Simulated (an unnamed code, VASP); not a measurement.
MgSi in VASP and in the unnamed code

```
Si Mg
1.0
     2.79206    0.00000    0.00000
     0.00000    2.79206    0.00000
     0.00000    0.00000    4.10343
Si Mg
1 1
Direct
  0.50000 0.50000 0.50000
  0.00000 0.00000 0.00000
```

Change from the starting cell: strain = -0.04.

Alike in both runs: task single point; functional PBE; k mesh 9 × 9 × 7; occupations fermi-dirac, width 0.05 eV; no spin polarisation.

|  | VASP | unnamed code |
| --- | --- | --- |
| version | VASP 6.6.1 | unnamed code |
| potentials or method | VASP PAW PBE potentials, release 64 (Si, Mg) | unnamed-code PAW |
| plane-wave cutoff (eV) | 520 | 420 |
| valence electrons in the cell | 6 | 14 |

The unnamed code gave:

| Quantity | Value |
| --- | --- |
| gap on the k mesh at the Fermi level (eV) | none |
| pressure (GPa) | 5.7 |
| largest component of the traceless stress (GPa) | 6.20 |

Q: What did VASP give for the same quantities?

A: gap on the k mesh at the Fermi level (eV): none; pressure (GPa): 5.5; largest component of the traceless stress (GPa): 6.27.

A gap of «none» marks a metal or a gap that the smearing closes. With one functional, cell and mesh, what is left measures potentials, basis and numerics. The two sets of potentials don't hold the same shells in valence.

Time and hardware:

|  | VASP | unnamed code |
| --- | --- | --- |
| wall time | not given | 0.72 s |
| run on | 1 core | 2 threads |
| processor | AMD EPYC 7R43 (Zen 3) | Arm Neoverse V1 |
| launch command | `mpirun -np 1 vasp_std > vasp.out` | `dft run input.yaml --threads 2 --pin off --max-ram 5632MiB --backend cpu --events-out ev --progress --plain --runs-dir out` |

Each run was timed once on a host shared with other jobs, which can slow it. A time includes anything else that the run computed. The unnamed code was a development build. These times show the scale of the cost.
